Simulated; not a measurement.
**NbBr3O: a single-point run**

The task is a single point on NbBr3O that gives the gradients at the nuclei.

Program: an electronic-structure code. Level of theory: DFT, PBE, plane-wave PAW, default files, scalar-relativistic. These are calculated values, not measurements.

## (1) The structure to begin with

It takes space group P-42_1m (No. 113, tetragonal). The conventional cell has a = 8.313 Å, b = 8.313 Å, c = 2.757 Å, α = 90.00°, β = 90.00°, γ = 90.00°. Nb (site symmetry m) has 2 O at 1.27 to 1.50 Å and 2 Br at 1.71 Å as nearest neighbours. Around Br (site symmetry m) lie 2 Nb at 1.90 Å. Br (site symmetry 1) is surrounded by 1 Nb at 1.71 Å. O (site symmetry m) has 2 Nb at 1.27 to 1.50 Å as nearest neighbours.

As a file:

```xyz
20
Lattice="8.3128 0.0000 0.0000 0.0000 8.3128 0.0000 0.0000 0.0000 2.7569" Properties=species:S:1:pos:R:3 pbc="T T T"
Nb    1.0305    3.1259    0.5573
Nb    7.2823    5.1869    0.5573
Nb    3.1259    7.2823    2.1995
Nb    5.1869    1.0305    2.1995
Br    5.0159    7.4533    2.0386
Br    7.4533    3.2969    0.7182
Br    3.2969    0.8595    2.0386
Br    6.8872    0.8555    2.0597
Br    0.8595    5.0159    0.7182
Br    7.4573    6.8872    0.6971
Br    1.4256    7.4573    2.0597
Br    3.3009    5.5820    2.0597
Br    5.5820    5.0119    0.6971
Br    0.8555    1.4256    0.6971
Br    2.7308    3.3009    0.6971
Br    5.0119    2.7308    2.0597
O     7.3608    5.1084    2.0517
O     5.1084    0.9520    0.7051
O     0.9520    3.2044    2.0517
O     3.2044    7.3608    0.7051
```

## (2) Running it

File input.yaml:

```yaml
crystal:
  lattice:
    - [8.312811, 0.0, 0.0]
    - [0.0, 8.312811, 0.0]
    - [0.0, 0.0, 2.75686126]
  atoms:
    - { symbol: Nb, position: [0.12396329, 0.37603671, 0.20216658] }
    - { symbol: Nb, position: [0.87603671, 0.62396329, 0.20216658] }
    - { symbol: Nb, position: [0.37603671, 0.87603671, 0.79783342] }
    - { symbol: Nb, position: [0.62396329, 0.12396329, 0.79783342] }
    - { symbol: Br, position: [0.60339779, 0.89660221, 0.73946915] }
    - { symbol: Br, position: [0.89660221, 0.39660221, 0.26053085] }
    - { symbol: Br, position: [0.39660221, 0.10339779, 0.73946915] }
    - { symbol: Br, position: [0.8285011, 0.10291564, 0.74712479] }
    - { symbol: Br, position: [0.10339779, 0.60339779, 0.26053085] }
    - { symbol: Br, position: [0.89708436, 0.8285011, 0.25287521] }
    - { symbol: Br, position: [0.1714989, 0.89708436, 0.74712479] }
    - { symbol: Br, position: [0.39708436, 0.6714989, 0.74712479] }
    - { symbol: Br, position: [0.6714989, 0.60291564, 0.25287521] }
    - { symbol: Br, position: [0.10291564, 0.1714989, 0.25287521] }
    - { symbol: Br, position: [0.3285011, 0.39708436, 0.25287521] }
    - { symbol: Br, position: [0.60291564, 0.3285011, 0.74712479] }
    - { symbol: O, position: [0.88547262, 0.61452738, 0.74422145] }
    - { symbol: O, position: [0.61452738, 0.11452738, 0.25577855] }
    - { symbol: O, position: [0.11452738, 0.38547262, 0.74422145] }
    - { symbol: O, position: [0.38547262, 0.88547262, 0.25577855] }
kpoints:
  mp_grid: { grid: [2, 2, 6] }
scf:
  occupations: { method: fermi_dirac, width: 0.02 }
  max_iter: 100
hamiltonian:
  xc: pbe
  pseudopotentials: { kind: paw }
output:
  forces: true
  stress: true
  populations: true
  efg:
    quadrupole_moments_barn: { Nb: -0.32, Br: 0.2579, O: -0.02558 }
    contact_densities: true
```

The run is started by

```console
> dft run input.yaml --threads 1 --pin off --max-ram 2560MiB --backend cpu --events-out ev --progress --plain --runs-dir out
```

The log of the run:

```text
Warning: RAYON_NUM_THREADS=1 ignored (pool sized by the plan → 1); use --threads N
Nb: output.efg is read without spin–orbit coupling, which moves field gradients at and beside such atoms by some per cent and up to a factor of two; PAW files take it under magnetization.noncollinear and magnetization.spin_orbit
Engine: dft, aarch64-unknown-linux-gnu
Pseudopotentials: kind: paw
Pseudopotential: Nb, paw, valence charge 13, recommended cutoff 420 eV (normal), Nb.paw
Pseudopotential: Br, paw, valence charge 7, recommended cutoff 420 eV (normal), Br.paw
Pseudopotential: O, paw, valence charge 6, recommended cutoff 420 eV (normal), O.paw
Functional definition: PBE
  parameter kappa = 0.804
  parameter beta = 0.06672455060314922
  exchange = pbe_x(kappa = kappa, mu = beta*pi^2/3)
  correlation = pbe_c(beta = beta)
Crystal: 20 atoms, lattice volume = 190.507 Å³
Basis set: ecut = 420 eV, 3713 PW (Γ), exchange–correlation on 120×120×40 points (8 copies of the dense FFT grid, shifted against one another)
Bands: 100, of which v1, the nominal top of the filled ones, is band 80 counted from 1 (79 counted from 0)
Symmetry: 8 space group operations
Space group: P-421m (ITA 113), of the structure as read, at distance tolerance 5.8e-5 Å
k-points: 12 of 24
Non-local potential: Nb, projectors of the file, l = 0: 3, l = 1: 2, l = 2: 2, l = 3: 1
Non-local potential: Br, projectors of the file, l = 0: 2, l = 1: 2, l = 2: 2
Non-local potential: O, projectors of the file, l = 0: 2, l = 1: 2, l = 2: 1
PAW form: soft (Blöchl's): semilocal exchange-correlation on the pseudo side does not see the compensation charge
PAW one-centre angular grid: Nb, 590 points (default); XC on 64 Gauss nodes
PAW one-centre angular grid: Br, 110 points (default); XC on 64 Gauss nodes
PAW one-centre angular grid: O, 110 points (default); XC on 64 Gauss nodes
Initial density: superposition of atomic densities (neutral atoms: chi_scale 0, normalization atom), corrected by the library's trained network
Initial wavefunctions: pseudopotential atomic-orbital guess
Functional: x = pbe(κ = 0.804, μ = 0.2195149727645171), c = pbe(β = 0.06672455060314922)
SCF iter   1: F=—  HF=-53626.096612 eV  |F-HF|=—  |Δ(HF+E_count)|=         —  Δρ=1.51e-1  dr2=7.72e1  ethr=1.77e-3  ⟨swp⟩=10.5  Hψ=7357  notcnv=0  defer=17
preconditioner: auto → Kerker (q_TF=auto, 2.650 Å⁻¹)  [metal: Δε(μ)=0.136 eV  Ē_g=14.525 eV  σ=0.020 eV  W_gap=0.50  n_scr=54 (ndim 8)  ℏωp=30.4 eV  f_vac=0.000  D(μ)=2.14/eV (n_scr^D=8)]
SCF iter   2: F=—  HF=-53611.925827 eV  |F-HF|=—  |Δ(HF+E_count)|=    1.42e1  Δρ=4.94e-2  dr2=1.05e1  ethr=1.77e-3  ⟨swp⟩=4.5  Hψ=3131  notcnv=0  defer=143
preconditioner: auto → Resta (q_TF=auto, 2.650 Å⁻¹)  ε∞=5.3  [insulator: Δε(μ)=0.129 eV  Ē_g=14.595 eV  σ=0.020 eV  W_gap=0.69  n_scr=54 (ndim 8)  ℏωp=30.4 eV  f_vac=0.000  D(μ)=3.59/eV (n_scr^D=20)  ε∞_Penn≈5.3]
SCF iter   3: F=—  HF=-53610.024484 eV  |F-HF|=—  |Δ(HF+E_count)|=    1.90e0  Δρ=2.18e-2  dr2=9.77e-1  ethr=1.77e-3  ⟨swp⟩=4.1  Hψ=2585  notcnv=0  defer=148
SCF iter   4: F=—  HF=-53609.823596 eV  |F-HF|=—  |Δ(HF+E_count)|=   2.01e-1  Δρ=3.82e-3  dr2=1.76e-2  ethr=6.10e-4  ⟨swp⟩=3.7  Hψ=2141  notcnv=0  defer=148
SCF iter   5: F=—  HF=-53609.824868 eV  |F-HF|=—  |Δ(HF+E_count)|=   1.27e-3  Δρ=8.65e-4  dr2=1.02e-3  ethr=1.10e-5  ⟨swp⟩=3.3  Hψ=2537  notcnv=0  defer=148
SCF iter   6: F=—  HF=-53609.825016 eV  |F-HF|=—  |Δ(HF+E_count)|=   1.48e-4  Δρ=1.94e-4  dr2=6.00e-5  ethr=6.39e-7  ⟨swp⟩=3.6  Hψ=2402  notcnv=0  defer=148
SCF iter   7: F=—  HF=-53609.824338 eV  |F-HF|=—  |Δ(HF+E_count)|=   6.78e-4  Δρ=3.44e-5  dr2=1.43e-6  ethr=3.75e-8  ⟨swp⟩=3.0  Hψ=2331  notcnv=0  defer=148
SCF iter   8: F=-53609.824339 eV  HF=-53609.824339 eV  |F-HF|=8.67e-9  |Δ(HF+E_count)|=   6.36e-7  Δρ=5.64e-6  dr2=4.13e-8  ethr=6.25e-11  ⟨swp⟩=18.7  Hψ=8586  notcnv=0
SCF 1 converged in 8 iterations: F = -53609.824339 eV  dr2 = 4.13e-8
SCF converged after 8 iterations
Free energy (F): -53609.824339 eV
Harris-Foulkes:  -53609.824339 eV  (|F-HF|=8.67e-9)
Internal energy: -53609.816133 eV  (E = F + TS)
E sigma→0 (E₀):  -53609.820236 eV
Entropy (-TS):   -0.008206 eV (-0.410 meV/atom)
Fermi energy:    24.203483 eV
--- Per-component energies (eV) ---
  E_band       = 1075.373387
  E_kinetic    = 4727.097393
  E_local      = -10150.201812  (includes V_loc(G=0)·N_el)
  E_nonlocal   = 1746.083757
  E_hartree    = 4170.487478
  E_xc         = -4390.866109
  E_vxc        = -2757.803030  (∫ρ·V_xc dr)
  E_paw        = -39982.115440  (= ΣΔE_a)
  E_vpaw       = -830.793528  (= ΣTr[D̂ρ^β])
  E_aug_tail   = 0.011699  (compensation charges beyond the density's cutoff)
  E_ewald      = -9730.313100
  E_smearing   = -0.008206  (= −TS)
  E_closure    = -0.000000  (closes the sum)
  Σ components = -53609.824339   (vs F -53609.824339, Δ=0.00e0)
--- Forces (eV/Å), atoms counted from 1 ---
  atom   1  Nb    -1.27129550     1.27129550    27.84504413
  atom   2  Nb     1.27129550    -1.27129550    27.84504413
  atom   3  Nb     1.27129550     1.27129550   -27.84504413
  atom   4  Nb    -1.27129550    -1.27129550   -27.84504413
  atom   5  Br    26.03529290   -26.03529290    -3.60056502
  atom   6  Br   -26.03529290   -26.03529290     3.60056502
  atom   7  Br   -26.03529290    26.03529290    -3.60056502
  atom   8  Br    47.19304074    -3.62954675    -3.12656504
  atom   9  Br    26.03529290    26.03529290     3.60056502
  atom  10  Br     3.62954675    47.19304074     3.12656504
  atom  11  Br   -47.19304074     3.62954675    -3.12656504
  atom  12  Br     3.62954675   -47.19304074    -3.12656504
  atom  13  Br   -47.19304074    -3.62954675     3.12656504
  atom  14  Br    -3.62954675   -47.19304074     3.12656504
  atom  15  Br    47.19304074     3.62954675     3.12656504
  atom  16  Br    -3.62954675    47.19304074    -3.12656504
  atom  17  O     10.24745070   -10.24745070   -38.09638084
  atom  18  O    -10.24745070   -10.24745070    38.09638084
  atom  19  O    -10.24745070    10.24745070   -38.09638084
  atom  20  O     10.24745070    10.24745070    38.09638084
  max |Σ_I F_I| component: 7.11e-15 eV/Å
--- Stress (GPa, compression-positive) ---
      551.825616       0.000000      -0.000000
        0.000000     551.825616      -0.000000
       -0.000000      -0.000000     654.611266
  P = ⅓ Tr σ = 586.0875 GPa (5860.875 kbar)
--- PAW observables at the nuclei: V_zz in 10²¹ V/m², potentials from the cell's mean, atoms counted from 1 ---
  atom   1  Nb V_zz =   +24.458623   η = 0.1985   by run symmetry: allowed   C_q = -189.2502 MHz
            electrostatic potential = -6158.520805 V   contact ρ = 540968.312230 e/Å³
  atom   2  Nb V_zz =   +24.458623   η = 0.1985   by run symmetry: allowed   C_q = -189.2502 MHz
            electrostatic potential = -6158.520805 V   contact ρ = 540968.312230 e/Å³
  atom   3  Nb V_zz =   +24.458623   η = 0.1985   by run symmetry: allowed   C_q = -189.2502 MHz
            electrostatic potential = -6158.520805 V   contact ρ = 540968.312230 e/Å³
  atom   4  Nb V_zz =   +24.458623   η = 0.1985   by run symmetry: allowed   C_q = -189.2502 MHz
            electrostatic potential = -6158.520805 V   contact ρ = 540968.312230 e/Å³
  atom   5  Br V_zz =   -11.088154   η = 0.4925   by run symmetry: allowed   C_q = -69.1457 MHz
            electrostatic potential = -4928.219375 V   contact ρ = 293256.693230 e/Å³
  atom   6  Br V_zz =   -11.088154   η = 0.4925   by run symmetry: allowed   C_q = -69.1457 MHz
            electrostatic potential = -4928.219375 V   contact ρ = 293256.693230 e/Å³
  atom   7  Br V_zz =   -11.088154   η = 0.4925   by run symmetry: allowed   C_q = -69.1457 MHz
            electrostatic potential = -4928.219375 V   contact ρ = 293256.693230 e/Å³
  atom   8  Br V_zz =   -17.945825   η = 0.4136   by run symmetry: allowed   C_q = -111.9101 MHz
            electrostatic potential = -4927.888687 V   contact ρ = 293266.041747 e/Å³
  atom   9  Br V_zz =   -11.088154   η = 0.4925   by run symmetry: allowed   C_q = -69.1457 MHz
            electrostatic potential = -4928.219375 V   contact ρ = 293256.693230 e/Å³
  atom  10  Br V_zz =   -17.945825   η = 0.4136   by run symmetry: allowed   C_q = -111.9101 MHz
            electrostatic potential = -4927.888687 V   contact ρ = 293266.041747 e/Å³
  atom  11  Br V_zz =   -17.945825   η = 0.4136   by run symmetry: allowed   C_q = -111.9101 MHz
            electrostatic potential = -4927.888687 V   contact ρ = 293266.041747 e/Å³
  atom  12  Br V_zz =   -17.945825   η = 0.4136   by run symmetry: allowed   C_q = -111.9101 MHz
            electrostatic potential = -4927.888687 V   contact ρ = 293266.041747 e/Å³
  atom  13  Br V_zz =   -17.945825   η = 0.4136   by run symmetry: allowed   C_q = -111.9101 MHz
            electrostatic potential = -4927.888687 V   contact ρ = 293266.041747 e/Å³
  atom  14  Br V_zz =   -17.945825   η = 0.4136   by run symmetry: allowed   C_q = -111.9101 MHz
            electrostatic potential = -4927.888687 V   contact ρ = 293266.041747 e/Å³
  atom  15  Br V_zz =   -17.945825   η = 0.4136   by run symmetry: allowed   C_q = -111.9101 MHz
            electrostatic potential = -4927.888687 V   contact ρ = 293266.041747 e/Å³
  atom  16  Br V_zz =   -17.945825   η = 0.4136   by run symmetry: allowed   C_q = -111.9101 MHz
            electrostatic potential = -4927.888687 V   contact ρ = 293266.041747 e/Å³
  atom  17  O  V_zz =    +8.365785   η = 0.1217   by run symmetry: allowed   C_q = -5.1744 MHz
            electrostatic potential = -639.358362 V   contact ρ = 2167.867255 e/Å³
  atom  18  O  V_zz =    +8.365785   η = 0.1217   by run symmetry: allowed   C_q = -5.1744 MHz
            electrostatic potential = -639.358362 V   contact ρ = 2167.867255 e/Å³
  atom  19  O  V_zz =    +8.365785   η = 0.1217   by run symmetry: allowed   C_q = -5.1744 MHz
            electrostatic potential = -639.358362 V   contact ρ = 2167.867255 e/Å³
  atom  20  O  V_zz =    +8.365785   η = 0.1217   by run symmetry: allowed   C_q = -5.1744 MHz
            electrostatic potential = -639.358362 V   contact ρ = 2167.867255 e/Å³
--- Band table (eV; the first three rows and the last of 12) ---
  k-point 0: bands = ["-35.5605", "-35.5598", "-35.4645", "-35.4645", "-16.2500", "-16.2485", "-16.2014", "-16.2014", "-13.2800", "-13.2591", "-13.2223", "-13.2223", "-13.0091", "-12.9769", "-12.1115", "-12.1115", "-2.5658", "-2.5640", "-2.3462", "-2.3462", "1.1712", "2.8491", "2.8491", "3.1261", "3.6167", "4.7446", "4.7446", "5.7373", "5.7704", "5.7704", "6.5206", "6.6666", "9.7925", "10.9998", "11.4536", "11.9263", "12.1703", "12.2679", "12.2679", "12.5769", "12.5769", "12.7500", "12.7500", "12.8995", "13.1695", "13.5220", "14.3891", "15.5066", "15.5066", "15.8524", "15.8524", "15.8872", "15.9853", "16.1490", "16.4232", "16.6710", "16.6710", "17.0417", "17.2764", "17.2764", "17.8789", "18.1122", "18.1310", "18.1310", "18.4132", "18.9293", "20.6938", "21.6072", "21.6072", "21.6157", "21.8058", "21.8058", "21.8257", "23.3518", "23.3518", "23.4523", "23.8275", "24.5136", "24.7112", "24.7112", "25.1106", "26.1649", "26.1649", "26.3015", "26.4766", "26.8637", "26.8637", "27.4302", "27.7360", "27.7360", "27.9652", "28.4499", "28.5634", "28.5778", "28.9611", "28.9611", "30.2840", "30.3274", "30.3274", "30.7970"]
  k-point 1: bands = ["-35.4830", "-35.4824", "-35.3884", "-35.3884", "-17.0224", "-17.0205", "-16.9558", "-16.9558", "-13.1500", "-13.1318", "-13.0902", "-13.0902", "-12.8802", "-12.8517", "-12.0098", "-12.0098", "-0.8935", "-0.8702", "-0.5945", "-0.5945", "1.6553", "3.1814", "3.1814", "3.4183", "4.0142", "5.0891", "5.0891", "5.9241", "6.0537", "6.0537", "6.7371", "6.9090", "9.1219", "9.4489", "9.7270", "9.9269", "9.9269", "9.9926", "10.4176", "10.4176", "10.6318", "12.2657", "12.6282", "13.0058", "13.0058", "13.7461", "15.0579", "15.6272", "15.6272", "15.9352", "16.0563", "16.0563", "16.2082", "16.6435", "17.6109", "17.6109", "17.8948", "17.9839", "18.2767", "18.3784", "18.4338", "18.4338", "18.7192", "18.8563", "18.8563", "19.4871", "19.8260", "19.8260", "19.8466", "21.1433", "21.3301", "21.5457", "21.5457", "22.4776", "22.4776", "22.9121", "23.1437", "23.6610", "24.0532", "24.0532", "24.2786", "24.4422", "24.7093", "24.7093", "25.5235", "25.7561", "26.1820", "26.1820", "26.3717", "27.3095", "27.3095", "28.3162", "29.9119", "29.9833", "29.9833", "30.6879", "30.9157", "30.9850", "31.5139", "31.5980"]
  k-point 2: bands = ["-35.3224", "-35.3219", "-35.2305", "-35.2305", "-18.3079", "-18.3057", "-18.2179", "-18.2179", "-12.8587", "-12.8476", "-12.8109", "-12.8109", "-12.6068", "-12.5893", "-11.7722", "-11.7722", "1.8824", "2.3739", "3.2989", "3.2989", "3.8967", "4.0262", "4.0262", "4.3459", "5.0103", "5.6712", "5.9029", "5.9029", "6.3245", "6.3245", "6.5992", "6.7906", "7.3844", "7.8718", "7.8718", "8.0918", "8.1251", "8.2729", "8.2729", "8.4259", "10.8016", "12.4057", "12.5439", "13.0820", "13.0820", "13.4061", "13.4529", "14.7079", "14.8619", "14.8619", "15.4746", "15.4746", "15.9071", "15.9071", "16.1329", "16.3819", "16.4606", "17.0756", "17.5656", "17.8029", "17.8029", "17.8978", "18.0982", "18.0982", "18.4969", "18.5508", "19.2299", "19.2299", "19.3130", "19.5893", "19.6507", "19.6507", "20.0573", "20.4320", "21.8423", "21.8423", "22.3670", "22.9983", "23.3428", "23.4035", "23.4035", "25.0005", "25.5215", "25.5215", "26.9305", "27.6706", "27.6706", "27.7114", "27.8423", "28.1173", "28.4642", "28.4642", "28.7691", "29.0167", "29.0167", "29.4239", "30.1107", "30.6488", "30.6488", "30.7454"]
  k-point 11: bands = ["-35.2388", "-35.2388", "-35.1487", "-35.1487", "-18.8646", "-18.8646", "-18.7673", "-18.7673", "-12.6973", "-12.6973", "-12.6632", "-12.6632", "-12.4563", "-12.4563", "-11.6420", "-11.6420", "3.0992", "3.0992", "4.5662", "4.5662", "4.6097", "4.6097", "4.9572", "4.9572", "5.6355", "5.6355", "5.9610", "5.9610", "6.8248", "6.8248", "7.5533", "7.5533", "8.0189", "8.0189", "8.0842", "8.0842", "8.1329", "8.1329", "8.9959", "8.9959", "11.2439", "11.2439", "12.2990", "12.2990", "12.6038", "12.6038", "12.8908", "12.8908", "13.4505", "13.4505", "14.5101", "14.5101", "14.9149", "14.9149", "15.1365", "15.1365", "15.3023", "15.3023", "16.0277", "16.0277", "16.6979", "16.6979", "16.9932", "16.9932", "18.2461", "18.2461", "18.4791", "18.4791", "18.5824", "18.5824", "20.0918", "20.0918", "20.9039", "20.9039", "22.7207", "22.7207", "23.1351", "23.1351", "23.4656", "23.4656", "24.2010", "24.2010", "25.5135", "25.5135", "27.1150", "27.1150", "27.2763", "27.2763", "27.9534", "27.9534", "28.2124", "28.2124", "28.6413", "28.6413", "29.8543", "29.8543", "30.1660", "30.1660", "30.9863", "30.9863"]
--- Löwdin populations: 20 sites ---
  site symbol       q [e]
     0     Nb     13.6853
     1     Nb     13.6853
     2     Nb     13.6853
     3     Nb     13.6853
     4     Br      6.6084
     5     Br      6.6084
     6     Br      6.6084
     7     Br      6.5062
     8     Br      6.6084
     9     Br      6.5062
    10     Br      6.5062
    11     Br      6.5062
    12     Br      6.5062
    13     Br      6.5062
    14     Br      6.5062
    15     Br      6.5062
    16      O      5.9967
    17      O      5.9967
    18      O      5.9967
    19      O      5.9967
  spilling = 0.017433 (of n_electrons = 160.000000)
```

It took 40 s on 1 thread of Arm Neoverse V2, shared host; peak memory 0.51 GiB.

## (3) A second look at the input

The program finished normally, with warnings (gradients without spin orbit). It gives a pressure of 586 GPa and a largest force of 47.4 eV/Å, which is large; a structure far from rest gives such values too, whatever the setting.

The structure was scaled down until the atoms press into each other. The shortest distance in the input is 1.27 Å, between atoms 3 (Nb) and 20 (O).

The cure: use the intended lattice or bond lengths.

## (4) Second run, to compare

Other changes include scf.max_iter.

input.yaml, as its differences from that of step 2:

```diff
@@ -2,5 +2,5 @@
   lattice:
-    - [8.312811, 0.0, 0.0]
-    - [0.0, 8.312811, 0.0]
-    - [0.0, 0.0, 2.75686126]
+    - [11.87544428, 0.0, 0.0]
+    - [0.0, 11.87544428, 0.0]
+    - [0.0, 0.0, 3.93837323]
   atoms:
@@ -30,3 +30,2 @@
   occupations: { method: fermi_dirac, width: 0.02 }
-  max_iter: 100
 hamiltonian:
```

The run is started by

```console
> dft run input.yaml --threads 1 --pin off --max-ram 2560MiB --backend cpu --events-out ev --progress --plain --runs-dir out
```

The main lines of its log:

```text
[...]
Basis set: ecut = 420 eV, 10825 PW (Γ), exchange–correlation on 160×160×54 points (8 copies of the dense FFT grid, shifted against one another)
[...]
k-points: 12 of 24
[...]
SCF iter   1: F=—  HF=-53895.392747 eV  |F-HF|=—  |Δ(HF+E_count)|=         —  Δρ=1.91e-3  dr2=2.38e-2  ethr=1.77e-3  ⟨swp⟩=6.9  Hψ=5345  notcnv=0  defer=4
preconditioner: auto → Resta (q_TF=auto, 2.217 Å⁻¹)  ε∞=5.1  [insulator: Δε(μ)=1.948 eV  Ē_g=8.754 eV  σ=0.020 eV  W_gap=1.00  n_scr=106 (ndim 8)  ℏωp=17.8 eV  f_vac=0.065  D(μ)=0.00/eV (n_scr^D=0)  ε∞_Penn≈5.1]
SCF iter   2: F=—  HF=-53895.401503 eV  |F-HF|=—  |Δ(HF+E_count)|=   8.76e-3  Δρ=1.22e-3  dr2=6.27e-3  ethr=1.48e-5  ⟨swp⟩=2.6  Hψ=2258  notcnv=0  defer=176
[...]
SCF iter   7: F=—  HF=-53895.402036 eV  |F-HF|=—  |Δ(HF+E_count)|=   5.99e-4  Δρ=1.09e-5  dr2=7.86e-7  ethr=8.21e-9  ⟨swp⟩=2.0  Hψ=1926  notcnv=0  defer=176
SCF iter   8: F=-53895.402037 eV  HF=-53895.402037 eV  |F-HF|=5.11e-8  |Δ(HF+E_count)|=   1.08e-6  Δρ=2.50e-6  dr2=4.60e-8  ethr=6.25e-11  ⟨swp⟩=9.6  Hψ=6392  notcnv=0
[...]
SCF converged after 8 iterations
Free energy (F): -53895.402037 eV
[...]
E sigma→0 (E₀):  -53895.402037 eV
Fermi energy:    3.687392 eV
[...]
  P = ⅓ Tr σ = 0.2057 GPa (2.057 kbar)
[...]
```

Run time: 78 s. Hardware: 1 thread of Arm Neoverse V2, shared host; peak memory 0.9 GiB.

Like atoms gathered into sites:

```tsv
site	atoms	first shell	V_zz (10²¹ V/m²)	η	C_Q (MHz)
Nb	1, 2, 3, 4	2 O at 1.81–2.14 Å, 4 Br at 2.45–2.72 Å	-18.88	0.23	146 (⁹³Nb)
Br5	5, 6, 7, 9	2 Nb at 2.72 Å, angle 100°	-26.0	0.29	-162 (⁸¹Br)
Br8	8, 10, 11, 12, …	1 Nb at 2.45 Å	16.69	0.92	104 (⁸¹Br)
O	17, 18, 19, 20	2 Nb at 1.81–2.14 Å, angle 171°	-1.48	0.42	0.914 (¹⁷O)
```

Conventions: |V_zz| ≥ |V_yy| ≥ |V_xx|, η = (V_xx − V_yy)/V_zz, C_Q = eQV_zz/h. Nuclear quadrupole moments: year-2017 set (Pyykkö).

```csv
run,ending,energy change,pressure (GPa),gap (eV),force (eV/Å),cycles,time
first try,converged,+14.28 eV/atom,586.1,0.00,47.44,8,40 s
second try,converged,0,0.2,1.97,0.38,8,78 s
```

## (5) Outcome

| quantity | value |
| --- | --- |
| first try | converged, 8 SCF cycles |
| fault in the input | structure squeezed |
| second try | converged, 8 SCF cycles |
| energy (zero set by the potentials) | -53895.4020 eV |
| pressure | 0.21 GPa |
| gap on the mesh | 1.97 eV |
| largest force | 0.380 eV/Å |
| largest V_zz in size | 26.0 × 10²¹ V/m² at Br5 |

Both runs converge, but the first lies +14.28 eV/atom from the second; on mending, the pressure goes from 586.1 to 0.2 GPa, a gap of 1.97 eV opens on the mesh, the largest force goes from 47.44 to 0.38 eV/Å. Only the second answers the question as it was meant. The largest force in the second run is 0.380 eV/Å, so the atoms are not at their relaxed places.

These are semilocal Kohn-Sham gaps, which aren't the measured quantity. Such gaps usually fall short of the measured ones.
